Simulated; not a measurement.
**Relaxation: TiP**

input.yaml:

```yaml
crystal:
  lattice:
    - [3.537557, 0.0, 0.0]
    - [-1.768779, 3.063617, 0.0]
    - [0.0, 0.0, 11.832137]
  atoms:
    - { symbol: Ti, position: [0.33333, 0.66667, 0.125] }
    - { symbol: Ti, position: [0.66666, 0.33333, 0.625] }
    - { symbol: Ti, position: [0.33333, 0.66667, 0.375] }
    - { symbol: Ti, position: [0.66667, 0.33334, 0.875] }
    - { symbol: P, position: [0.0, 0.0, 0.0] }
    - { symbol: P, position: [0.0, 0.0, 0.5] }
    - { symbol: P, position: [0.66667, 0.33333, 0.25] }
    - { symbol: P, position: [0.33334, 0.66667, 0.75] }
  symmetry: { tolerance: 0.0003 }
kpoints:
  mp_grid: { grid: [8, 8, 3], shift: [0, 0, 0] }
magnetization:
  spin_polarized: false
scf:
  occupations: { method: fermi_dirac, width: 0.0111 }
  lower_state_search: "off"
hamiltonian:
  pseudopotentials: { kind: paw }
  xc: pbe
basis:
  ecutwfc: 420
  fft_grid_basis: typed
relax:
  max_steps: 80
  cell: { p_target: 0.0 }
  f_tol: 0.03
output:
  forces: true
  stress: true
  eigenvalues: true
  bader: true
  populations: true
  elf: true
  write_potential: true
  volumetric_format: npy
  dos:
    e_range: [-12, 8]
    de: 0.05
    projected: { site_lists: { P: [P], Ti: [Ti] } }
checkpoint:
  read: saved_state
```

Run with:

```bash
dft run input.yaml --threads 2 --pin off --max-ram 3584MiB --backend cpu --events-out ev --progress --plain --runs-dir out
```

Origin of the cell: a database entry, scaled a little.

The saved state is a converged single point of the same cell.

Output (shortened):

```
Warning: the atoms were moved onto the symmetric positions of the space group found under crystal.symmetry.tolerance 3.0e-4 (fractional; no operation is sought that the atoms, as they stand i […]
Pseudopotentials: kind: paw
Pseudopotential: Ti, paw, valence charge 12, recommended cutoff 420 eV (normal), Ti.paw
Pseudopotential: P, paw, valence charge 5, recommended cutoff 420 eV (normal), P.paw
Functional definition: PBE
  exchange = pbe_x(kappa = kappa, mu = beta*pi^2/3)
  correlation = pbe_c(beta = beta)
Crystal: 8 atoms, lattice volume = 128.233 Å³
Basis set: ecut = 420 eV, 2493 PW (Γ), exchange–correlation on 48×48×160 points (8 copies of the dense FFT grid, shifted against one another)
Bands: 42, of which v1, the nominal top of the filled ones, is band 34 counted from 1 (33 counted from 0)
Symmetry: 24 space group operations
[… 7 lines left out …]
Initial density: read from a saved state, or passed on in memory by an earlier SCF of this step, an earlier step, the calling program or the single point that the run made first
Functional: x = pbe(κ = 0.804, μ = 0.219515), c = pbe(β = 0.066725)
SCF iter   1: F=—  HF=-13030.733758 eV  Δρ=2.40e-3  dr2=3.71e-3
SCF iter   2: F=—  HF=-13030.732756 eV  Δρ=1.12e-3  dr2=9.59e-4
SCF iter   3: F=—  HF=-13030.732542 eV  Δρ=1.96e-4  dr2=6.05e-5
SCF iter   4: F=—  HF=-13030.732658 eV  Δρ=6.78e-5  dr2=8.89e-6
SCF iter   5: F=—  HF=-13030.732656 eV  Δρ=1.74e-5  dr2=9.93e-7
SCF iter   6: F=-13030.732656 eV  HF=-13030.732656 eV  Δρ=4.93e-6  dr2=4.24e-8
relax step   1: F+E_penalty+E_count = -13030.732656 eV  Δ(F+E_penalty+E_count) = +0.000e0 eV  max|allowed force component| = 1.253e0 eV/Å  Δτ_max = 0.0000 Å  P = -3.276 GPa  Ω = 128.233 Å³  ( […]
relax step   2: F+E_penalty+E_count = -13031.084449 eV  Δ(F+E_penalty+E_count) = -3.518e-1 eV  max|allowed force component| = 2.430e-1 eV/Å  Δτ_max = 0.0888 Å  P = -0.693 GPa  Ω = 124.614 Å³ […]
relax step   3: F+E_penalty+E_count = -13031.089873 eV  Δ(F+E_penalty+E_count) = -5.424e-3 eV  max|allowed force component| = 1.386e-1 eV/Å  Δτ_max = 0.0237 Å  P = +0.472 GPa  Ω = 123.701 Å³ […]
relax step   4: F+E_penalty+E_count = -13031.094295 eV  Δ(F+E_penalty+E_count) = -4.422e-3 eV  max|allowed force component| = 7.644e-3 eV/Å  Δτ_max = 0.0084 Å  P = -0.045 GPa  Ω = 124.078 Å³ […]
relax step   5: F+E_penalty+E_count = -13031.094328 eV  Δ(F+E_penalty+E_count) = -3.288e-5 eV  max|allowed force component| = 6.028e-3 eV/Å  Δτ_max = 0.0007 Å  P = +0.041 GPa  Ω = 124.007 Å³ […]
relax step   6: F+E_penalty+E_count = -13031.094332 eV  Δ(F+E_penalty+E_count) = -4.187e-6 eV  max|allowed force component| = 3.525e-5 eV/Å  Δτ_max = 0.0003 Å  P = +0.002 GPa  Ω = 124.041 Å³ […]
relax step   7: F+E_penalty+E_count = -13031.093793 eV  Δ(F+E_penalty+E_count) = +5.394e-4 eV  max|allowed force component| = 4.777e-5 eV/Å  Δτ_max = 0.0000 Å  P = +0.003 GPa  Ω = 124.041 Å³  stress off target by 3.17e-3 GPa […]
SCF 7 converged in 6 iterations: F = -13031.093793 eV  dr2 = 1.19e-13
basis re-selected at this cell: Δ(F+E_penalty+E_count) = +5.394e-4 eV, ΔP = +0.000 GPa vs the last step (what re-selecting the basis moved, of the pressure what is left beyond the Pulay corre […]
SCF converged after 6 iterations
Free energy (F): -13031.093793 eV
Harris-Foulkes:  -13031.093793 eV  (|F-HF|=1.82e-12)
Internal energy: -13031.091949 eV  (E = F + TS)
E sigma→0 (E₀):  -13031.092871 eV
Entropy (-TS):   -0.001844 eV (-0.230 meV/atom)
Fermi energy:    12.568657 eV
--- Per-component energies (eV) ---
  E_band       = -578.120561
  E_kinetic    = 1382.279579
  E_local      = -3872.914825  (includes V_loc(G=0)·N_el)
  E_nonlocal   = 166.077768
  E_hartree    = 1600.588180
  E_xc         = -643.810547
  E_vxc        = -741.651199  (∫ρ·V_xc dr)
  E_paw        = -6467.700658  (= ΣΔE_a)
  E_vpaw       = -713.088739  (= ΣTr[D̂ρ^β])
  E_aug_tail   = 0.000490  (compensation charges beyond the density's cutoff)
  E_ewald      = -5195.611936
  E_smearing   = -0.001844  (= −TS)
  Σ components = -13031.093793   (vs F -13031.093793, Δ=0.00e0)
--- Forces (eV/Å), atoms counted from 1 ---
  atom   1  Ti     0.000000     0.000000    -0.000048
  atom   2  Ti    -0.000000    -0.000000    -0.000048
  atom   3  Ti     0.000000     0.000000     0.000048
  atom   4  Ti    -0.000000    -0.000000     0.000048
  atom   5  P      0.000000     0.000000     0.000000
  atom   6  P      0.000000     0.000000     0.000000
  atom   7  P     -0.000000    -0.000000    -0.000000
  atom   8  P      0.000000     0.000000     0.000000
  max |Σ_I F_I| component: 2.31e-17 eV/Å
--- Stress (GPa, compression-positive) ---
        0.003171       0.000000      -0.000000
        0.000000       0.003171       0.000000
       -0.000000       0.000000       0.001562
  P = ⅓ Tr σ = 0.0026 GPa (0.026 kbar)
--- Relaxed structure (6 steps of the walk, 6 accepted, 1 SCFs on fresh bases) ---
  F+E_penalty+E_count = -13031.093793 eV   max|allowed force component| = 4.777e-5 eV/Å   (the final SCF, on the basis selected at the relaxed cell)
  cell:  # Å, volume = 124.0414 Å³
    - [3.494813, 2.851e-7, 0.0]
    - [-1.747407, 3.026597, 0.0]
    - [0.0, 0.0, 11.727037]
  atoms:
    - { symbol: Ti, position: [0.333333, 0.666667, 0.116229] }
    - { symbol: Ti, position: [0.666667, 0.333333, 0.616229] }
    - { symbol: Ti, position: [0.333333, 0.666667, 0.383771] }
    - { symbol: Ti, position: [0.666667, 0.333333, 0.883771] }
    - { symbol: P, position: [0.0, 0.0, 2.932e-19] }
    - { symbol: P, position: [0.0, 0.0, 0.5] }
    - { symbol: P, position: [0.666667, 0.333333, 0.25] }
    - { symbol: P, position: [0.333333, 0.666667, 0.75] }
--- Löwdin populations: 8 sites ---
  site symbol       q [e]
     0     Ti     11.5091
     1     Ti     11.5091
     2     Ti     11.5091
     3     Ti     11.5091
     4      P      5.3407
     5      P      5.3407
     6      P      5.3794
     7      P      5.3794
  spilling = 0.007696 (of n_electrons = 68.000000)
--- Bader charges: 8 sites ---
  site symbol  charge [e]  shift [e]
     0     Ti      1.4146     0.0002
     1     Ti      1.4146     0.0002
     2     Ti      1.4146     0.0002
     3     Ti      1.4146     0.0002
     4      P     -1.5193     0.0007
     5      P     -1.5193     0.0007
     6      P     -1.3099     0.0011
     7      P     -1.3099     0.0011
  estimated error of the sums over rays = 8.7e-4 e
```

The starting structure.

Space group P6_3/mmc (No. 194); the run's cell has a = 3.538 Å, b = 3.538 Å, c = 11.832 Å, α = 90.00°, β = 90.00°, γ = 120.00°. Shortest distances: P–Ti 2.52 Å, Ti–Ti 2.96 Å, P–P 3.54 Å.

After:

Space group P6_3/mmc (No. 194); the run's cell has a = 3.495 Å, b = 3.495 Å, c = 11.727 Å, α = 90.00°, β = 90.00°, γ = 120.00°. Shortest distances: P–Ti 2.43 Å, Ti–Ti 3.14 Å, P–P 3.49 Å.

| Quantity | Value |
| --- | --- |
| Free energy lowered by | 45.1 meV/atom |
| Volume change | -3.27 % |
| Final pressure | 0.00 GPa |
| Relaxation steps listed | 7 |
| Formation energy (elements under the same functional, gases as molecules, uncorrected) | -1.216 eV/atom |

Caveats: no moments, though an odd count or open d shells may carry them; the relaxation held the start's symmetry, so the end may be a saddle point.

The run took 70 s on 2 threads of Arm Neoverse V1, with other jobs on the host, peak memory 0.46 GiB, from a saved density.
